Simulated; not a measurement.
NaCN:

```
Na N C
1.0
     3.65427    0.00000    0.00000
     0.00000    5.56937    0.00000
     0.00000    0.00000    4.89182
Na N C
2 2 2
Direct
  0.50000 0.50000 0.72742
  0.00000 0.00000 0.27258
  0.00000 0.50000 0.37540
  0.50000 0.00000 0.62460
  0.50000 0.00000 0.86575
  0.00000 0.50000 0.13425
```

The cell comes from a database or a generator and needn't be the stable form of this composition.

* Program: an electronic-structure code
* Task: single point
* Functional: PBE
* Potentials or basis: built-in PAW
* Cutoff: 420 eV (not typed: the program's choice for these potentials)
* k mesh: 7 × 5 × 6
* Occupations: fermi-dirac, width 0.05 eV
* Spin: no spin polarisation

On this cell: pressure -0.4 GPa; largest force 0.404 eV/Å; band gap on the k mesh 5.13 eV, indirect (least direct gap 5.24 eV).

The same run follows on a disturbed copy (atoms moved at random, drawn with an rms of 0.05 Å):

```
CELL_PARAMETERS angstrom
3.65427 0.00000 0.00000
0.00000 5.56937 0.00000
0.00000 0.00000 4.89182
ATOMIC_POSITIONS crystal
Na 0.50395 0.49599 0.73050
Na 0.00229 0.99623 0.27187
N 0.99914 0.50380 0.37239
N 0.50010 0.00235 0.61659
C 0.50219 0.99595 0.87075
C 0.99353 0.50754 0.13111
```

What does the disturbed cell give?

The energy moves by +35.6 meV/atom; pressure -3.8 GPa; largest force 5.741 eV/Å; band gap on the k mesh 4.77 eV, indirect (least direct gap 4.89 eV).

Forces in eV/Å, atoms in the order of the input:
```
Na  -0.029  0.025 -0.087
Na  -0.009  0.030  0.039
N    0.010 -0.001 -0.498
N    0.041 -0.166  5.738
C   -0.040  0.212 -5.710
C    0.027 -0.101  0.517
```

Stress tensor (GPa, compression positive):
```
  0.37   0.00  -0.07
  0.00   0.08   0.31
 -0.07   0.31 -11.96
```

Caveats: odd divisions of the mesh miss points on the zone boundary, where band edges often lie, so the gap on the mesh can be too wide.

A k mesh can miss the band edges.

Of two timed runs behind this (PBE single point; inputs of 6 atoms), the shorter took 4.4 s of wall time and the longer 13 s, on 2 threads of Arm Neoverse V1. Launch command: `dft run input.yaml --threads 2 --pin off --max-ram 5120MiB --backend cpu --events-out ev --progress --plain --runs-dir out`. The hosts were shared with other jobs. The program was a development build.
